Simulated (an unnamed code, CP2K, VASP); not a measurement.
SnO2: programs and potentials compared

```
Sn O
1.0
     4.73800    0.00000    0.00000
     0.00000    4.73800    0.00000
     0.00000    0.00000    3.18650
Sn O
2 4
Direct
  0.50000 0.50000 0.50000
  0.00000 0.00000 0.00000
  0.80710 0.19290 0.50000
  0.69290 0.69290 0.00000
  0.19290 0.80710 0.50000
  0.30710 0.30710 0.00000
```

Alike in all runs: task band structure; functional PBE; k mesh 6 × 6 × 8; occupations fermi-dirac, width 0.05 eV; no spin polarisation; no spin-orbit coupling. Pressure is positive in compression and, in plane waves, holds the error of the finite cutoff, which the unnamed code's Pulay term estimates and takes out. Gaps are the smaller of the mesh's and the band path's.

| program and potentials | plane-wave cutoff (eV) | notes | band gap (eV) | pressure (GPa) | largest force (eV/Å) |
| --- | --- | --- | --- | --- | --- |
| unnamed code, unnamed-code PAW (files of its older set among them) | 900 | 11.33 valence electrons an atom on average; Pulay term of +0.06 GPa included | 1.29 | 11.04 | 0.273 |
| VASP, PBE PAW files O, Sn_d, release 54, 520 eV | 520 | 8.67 valence electrons an atom on average | 1.27 | 11.78 | 0.294 |
| VASP, PBE PAW files O, Sn, 500 eV | 500 | 5.33 valence electrons an atom on average | 1.26 | 11.68 | 0.292 |
| CP2K, POTENTIAL_UZH Sn GTH-PBE-q4, O GTH-PBE-q6; TZVP-MOLOPT-PBE-GTH basis | - | atomic basis; 5.33 valence electrons an atom on average | 1.09 | 14.24 | 0.296 |
| VASP, PBE PAW files O_GW, Sn_d_GW, 550 eV | 550 | 8.67 valence electrons an atom on average | 1.27 | 10.76 | 0.275 |

Force on atom 3 (O), eV/Å:

```tsv
program and potentials	x	y	z
unnamed code, unnamed-code PAW (files of its older set among them)	-0.193	0.193	0.000
VASP, PBE PAW files O, Sn_d, release 54, 520 eV	-0.208	0.208	0.000
VASP, PBE PAW files O, Sn, 500 eV	-0.207	0.207	0.000
CP2K, POTENTIAL_UZH Sn GTH-PBE-q4, O GTH-PBE-q6; TZVP-MOLOPT-PBE-GTH basis	-0.210	0.210	0.000
VASP, PBE PAW files O_GW, Sn_d_GW, 550 eV	-0.195	0.195	0.000
```

The band gap spans 1.09 (CP2K, POTENTIAL_UZH Sn GTH-PBE-q4, O GTH-PBE-q6; TZVP-MOLOPT-PBE-GTH basis) to 1.29 eV (unnamed code, unnamed-code PAW (files of its older set among them)). The pressure spans 10.76 (VASP, PBE PAW files O_GW, Sn_d_GW, 550 eV) to 14.24 GPa (CP2K, POTENTIAL_UZH Sn GTH-PBE-q4, O GTH-PBE-q6; TZVP-MOLOPT-PBE-GTH basis). The cell lies far from this level's equilibrium. Rows in atomic bases carry the error of their basis and grid, which can be large.

The functional is the same throughout but for its coding, so the spread measures potentials, basis and numerics; runs on potential files found faulty are left out.

The plane-wave runs agree closely on the gap, and moving the Sn 4d shell between core and valence hardly alters it. This fits the band edges of rutile SnO2: O 2p states at the top of the valence band and a dispersive, largely Sn 5s conduction minimum with O antibonding admixture. The CP2K gap is lower although its valence count equals that of the VASP run with plain Sn, so the number of valence electrons can't explain the difference; the basis or the form of the pseudopotential probably does.

All the gaps fall well below the known optical gap, chiefly because semilocal Kohn-Sham eigenvalues lack the derivative discontinuity. Agreement between programs therefore supports reproducibility, not accuracy against experiment.

The positive pressures show that PBE favours a larger cell, in keeping with its usual underbinding of oxides. The force on the listed oxygen points towards the Sn at the cell's centre in every run, so the internal oxygen coordinate is also unrelaxed, and its preferred direction of shift doesn't depend on the potentials.

Wall times with 6 atoms in the input: PBE band structure in the unnamed code, 33 s on 2 threads. The hosts were shared with other jobs. The unnamed code was a development build.
